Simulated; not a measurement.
# Several inputs for BaCeO3

Cell: a computed structure from the Materials Project (it need not be an observed phase).

```cif
data_BaCeO3
_symmetry_space_group_name_H-M 'R-3c:H'
_symmetry_Int_Tables_number 167
_cell_length_a 6.2869
_cell_length_b 6.2869
_cell_length_c 15.1138
_cell_angle_alpha 90.000
_cell_angle_beta 90.000
_cell_angle_gamma 120.000
loop_
_atom_site_label
_atom_site_type_symbol
_atom_site_symmetry_multiplicity
_atom_site_Wyckoff_symbol
_atom_site_fract_x
_atom_site_fract_y
_atom_site_fract_z
Ba Ba 6 a 0.0000 0.0000 0.2500
Ce Ce 6 b 0.0000 0.0000 0.0000
O O 18 e 0.2341 0.9008 0.5833
```

One atom of each set is listed; the run and its k-mesh use a cell of 10 atoms with edges of 6.21, 6.21, 6.21 Å.

Reference run. Method: Kohn–Sham DFT, PBE, plane waves and PAW, scalar-relativistic, 420 eV cutoff, Γ-centred 4×4×4 k-points, Fermi–Dirac smearing 0.02 eV.

It gives V_zz (10²¹ V/m²) Ba 7.58 (η 0.00), Ce 5.93 (η 0.00), O 1.16 (η 0.82). Each of these runs changes the input as listed (caps on SCF iterations aside):

A. kpoints.mp_grid.grid: [4, 4, 4] → [2, 2, 2]
B. basis.xc_grid: not typed → 3

Question: Which of these changes matter for the gradients?

Answer: 

```json
{"run": "A", "Ba V_zz (η)": "7.56 (0.00)", "Ce V_zz (η)": "5.94 (0.00)", "O V_zz (η)": "1.11 (0.70)", "largest change of a gradient tensor, all atoms": "0.12", "note": "converged; mesh coarser than the reference's"}
{"run": "B", "Ba V_zz (η)": "7.58 (0.00)", "Ce V_zz (η)": "5.93 (0.00)", "O V_zz (η)": "1.16 (0.82)", "largest change of a gradient tensor, all atoms": "0.00", "note": "converged"}
```

Run A moves them most, on O (V_zz from 1.16 to 1.11).

On the reference run: Without spin–orbit coupling the gradients at and beside Ce can be off by some per cent, at some sites by more.

Run times: 3 timed runs behind this (inputs of 10 atoms) took 5.5 to 11 s of wall time each, on one thread of Arm Neoverse V2. Launch command: `dft run input.yaml --threads 1 --pin off --max-ram 3072MiB --backend cpu --events-out ev --progress --plain --runs-dir out`. The hosts were shared, and the program was a development build.
